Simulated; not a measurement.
**SiO2: tuning lower state search**

Input of the first run (lower state search off); the others differ in this setting and in those tied to it:

The input input.yaml:

```yaml
crystal:
  lattice:
    - [-5.1085, 3.97895, 2.47825]
    - [5.1085, -3.97895, 2.47825]
    - [5.1085, 3.97895, -2.47825]
  atoms:
    - { symbol: Si, position: [0.1434, 0.89817, 0.04157] }
    - { symbol: Si, position: [0.8566, 0.10183, 0.95843] }
    - { symbol: Si, position: [0.1434, 0.60183, 0.74523] }
    - { symbol: Si, position: [0.8566, 0.39817, 0.25477] }
    - { symbol: O, position: [0.90569, 0.90569, 0.0] }
    - { symbol: O, position: [0.90569, 0.40569, 0.5] }
    - { symbol: O, position: [0.0339, 0.70843, 0.82547] }
    - { symbol: O, position: [0.88296, 0.20843, 0.17453] }
    - { symbol: O, position: [0.12464, 0.7359, 0.23008] }
    - { symbol: O, position: [0.50582, 0.89456, 0.76992] }
    - { symbol: O, position: [0.12464, 0.39456, 0.88874] }
    - { symbol: O, position: [0.50582, 0.2359, 0.11126] }
hamiltonian:
  xc: pbe
  pseudopotentials: { kind: paw }
kpoints:
  mp_grid: { grid: [5, 5, 5] }
scf:
  occupations: { method: fermi_dirac, width: 0.1 }
  lower_state_search: "off"
output:
  forces: true
  stress: true
  eigenvalues: true
```

Potentials or basis: built-in PAW.

Command:

```bash
$ dft run input.yaml --threads 8 --pin off --max-ram 65536MiB --backend cpu --events-out ev --progress --plain --runs-dir out
```

Hardware: 8 threads of Arm Neoverse N1.

```tsv
lower state search	energy less the last converged row (meV/atom)	SCF cycles	wall time (s)	peak memory (GiB)
off	0.00	7	5.1	0.72
light	0.00	7	5.1	0.72
standard	0.00	7	5.1	0.72
full	0.00	9	62	1
```

Fastest here: standard (5.1 s), level within noise with off, light; slowest of those that converged: full (62 s). These are single runs, one after another on one machine, so differences under about a fifth mean little.

Caveat: odd divisions of the mesh miss points on the zone boundary, where band edges often lie, so the gap on the mesh can be too wide.
